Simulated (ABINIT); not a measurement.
A run of ABINIT 10.8.3 (patched build) is set up as follows.

Contents of run.abi:

```
# Datasets: ground state, then fixed potential
ndtset 2

# Pseudopotentials
pp_dirpath "./"
pseudos "Ga.LDA_PW-JTH.xml, Al.LDA_PW-JTH.xml, N.LDA_PW-JTH.xml"

# Structure
acell 5.9437227819 5.9437227817 9.631733236
rprim
     1.0000000000     0.0000000000     0.0000000000
    -0.5000000000     0.8660254038     0.0000000000
     0.0000000000     0.0000000000     1.0000000000
ntypat 3
znucl 31 13 7
natom 4
typat 1 2 3 3
xred
     0.6666666667     0.3333333333     0.4971742100
     0.0000000000     0.0000000000     0.9992637700
     0.0000000000     0.0000000000     0.6281583900
     0.6666666667     0.3333333333     0.1118036400

# Plane-wave basis
ecut 26.0
pawecutdg 48.0

# Exchange and correlation
ixc 7

# Bands and occupations
occopt 3
tsmear 0.05 eV

# SCF cycle
nstep 100

# Output
iomode 3
prtwf 0
prteig 0
prtebands 0
prtden1 1
prtvha1 1
prtvclmb1 1
prtpot1 1

# Dataset 1
kptopt1 1
ngkpt1 10 10 5
nshiftk1 1
shiftk1 0.0 0.0 0.0
nband1 17
tolvrs1 1.0e-9

# Dataset 2: bands along G-M-K-G-A-L-H-A
iscf2 -2
getden2 1
nband2 23
nbdbuf2 4
tolwfr2 1.0e-11
kptopt2 -7
ndivsm2 6
prteig2 1
prtvol2 -3
kptbounds2
     0.0000000000     0.0000000000     0.0000000000
     0.5000000000     0.0000000000     0.0000000000
     0.3333333333     0.3333333333     0.0000000000
     0.0000000000     0.0000000000     0.0000000000
     0.0000000000     0.0000000000     0.5000000000
     0.5000000000     0.0000000000     0.5000000000
     0.3333333333     0.3333333333     0.5000000000
     0.0000000000     0.0000000000     0.5000000000
```

Potentials or basis: JTH PAW LDA v2.0.

Launch:

```bash
$ abinit run.abi > log 2>&1
```

Question: Predict the band gap along the path.

Answer: 2.89 eV, direct.

Question: Predict the pressure.

Answer: -5.2 GPa.

Levels at the corners of the path, in eV from the valence-band top:
```tsv
point	band 10	band 11	band 12	band 13	band 14	band 15	band 16	band 17
Γ	-1.11	-0.12	0.00	0.00	2.89	5.45	9.57	10.36
M	-3.90	-2.47	-2.12	-0.87	5.10	5.75	6.68	9.62
K	-4.08	-2.93	-2.68	-2.63	4.86	8.11	8.20	8.66
Γ	-1.11	-0.12	0.00	0.00	2.89	5.45	9.57	10.36
A	-0.90	-0.90	-0.22	-0.22	4.85	5.61	8.79	9.49
L	-1.96	-1.85	-1.65	-1.44	4.43	4.98	7.62	8.88
H	-4.23	-3.99	-1.31	-1.11	6.44	6.84	7.15	7.53
A	-0.90	-0.90	-0.22	-0.22	4.85	5.61	8.79	9.49
```

LDA gaps usually lie below the measured ones, often by a third to a half.

Timing: the LDA band structure behind this (4 atoms in its input) took 98 s of wall time on one thread of Arm Neoverse V2. The host was shared with other jobs.
